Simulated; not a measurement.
# Strain and the gap of NaLaS2 (R-3m)

NaLaS2 (R-3m) from a database structure, relaxed with r2SCAN in a PAW code. It is trigonal, R-3m (No. 166); conventional cell a = 4.225 Å, c = 19.847 Å, 25.56 Å³ an atom. Around Na lie 6 S at 3.00 Å; around La lie 6 S at 2.90 Å; around S lie 3 La at 2.90 Å and 3 Na at 3.00 Å.

The axes x, y and z are those of this cell:
```yaml
crystal:
  lattice:
    - [2.11237, 1.21958, 6.61561]
    - [-2.11237, 1.21958, 6.61561]
    - [0.00000, -2.43915, 6.61561]
  atoms:
    - { symbol: Na, position: [0.50000, 0.50000, 0.50000] }
    - { symbol: La, position: [0.00000, 0.00000, 0.00000] }
    - { symbol: S, position: [0.74557, 0.74557, 0.74557] }
    - { symbol: S, position: [0.25443, 0.25443, 0.25443] }
```

Unstrained: PBE gives an indirect gap of 2.562 eV, from Γ–S₀ (0.24 of the way from Γ) to F; the least direct gap is 2.964 eV at F. With r2SCAN the valence top lies at Γ–S₀ (0.24 of the way from Γ) and the conduction bottom at F, 2.922 eV higher; the smallest vertical gap, at F, is 3.336 eV. HSE06 gives an indirect gap of 3.383 eV, from Γ–S₀ (0.24 of the way from Γ) to F; the least direct gap is 3.853 eV at F. Meshes: PBE 8×8×8, r2SCAN 8×8×8, HSE06 6×6×6. Strains are changes of length per length, and xy shears are angles. After each strain the atoms were relaxed again with r2SCAN in this cell and within any symmetry left, so distortions that break it or need a larger cell weren't tested; points keep the names that they have in the unstrained zone. No spin polarisation and no zero-point or thermal motion.

Changes of the least gap in eV (an overlap counts as a negative gap):
```tsv
strain	volume change (%)	space group	PBE	r2SCAN	HSE06	energy rise, r2SCAN (meV/atom)
epitaxial +3.45 % in the xy plane, free normal strain -3.08 %	+3.7	R-3m	+0.057	+0.049	+0.045	18.8
uniaxial +5.6 % along z	+5.6	R-3m	+0.090	+0.090	+0.098	12.3
xy shear, engineering strain (angle) +2.16 %	0.0	P-1	-0.027	-0.028	-0.027	1.2
uniaxial -4.06 % along y	-4.1	C2/m	-0.163	-0.168	-0.175	13.1
```

Epitaxial +3.45 % in the xy plane, free normal strain -3.08 %. HSE06: the gap goes from 3.383 to 3.427 eV (+0.045 eV). Stress change with r2SCAN, compression positive: xx -3.30, yy -3.30, zz 0.00 GPa.

Uniaxial +5.6 % along z, other directions held. HSE06: the gap goes from 3.383 to 3.480 eV (+0.098 eV); the edges go from Γ–S₀ (0.24) → F to Γ → F. Stress change with r2SCAN, compression positive: xx -0.94, yy -0.94, zz -2.65 GPa.

Xy shear, engineering strain (angle) +2.16 %. HSE06: the gap goes from 3.383 to 3.356 eV (-0.027 eV); the F points, equivalent before, split by 45 meV, and the conduction bottom lies at those like (0, 1/2, 1/2); the edges go from Γ–S₀ (0.24) → F to (0.083, -0.057, 0.104) → F. Stress change with r2SCAN, compression positive: xx 0.00, yy +0.02, zz +0.01, xy -0.71 GPa.

Uniaxial -4.06 % along y, other directions held. HSE06: the gap goes from 3.383 to 3.208 eV (-0.175 eV); the edges go from Γ–S₀ (0.24) → F to Γ → F. Stress change with r2SCAN, compression positive: xx +1.36, yy +4.17, zz +1.10, yz -0.23 GPa.

The runs are scalar-relativistic, without spin-orbit coupling.

Where an edge lies off the special points, it is a point of the mesh or the k point where a search put PBE's edge or least direct gap, reused for the other functionals, whose own edges may lie a little apart.

Coordinates of k points refer to the reciprocal vectors of the primitive cell of the runs.

Wall-clock times with 4 atoms in the input: PBE single point (5 runs), 2.3 to 9.2 s each; r2SCAN single point (5 runs), 5.8 to 20 s each; HSE06 single point (5 runs), 3.1 to 6.3 min each. They ran on 4 threads of Arm Neoverse V2. Launch command: `dft run input.yaml --threads 4 --pin off --max-ram 4608MiB --backend cpu --events-out ev --progress --plain --runs-dir out`. This isn't a like-for-like benchmark. The hosts were shared, so the times are rough. The program was a development build.
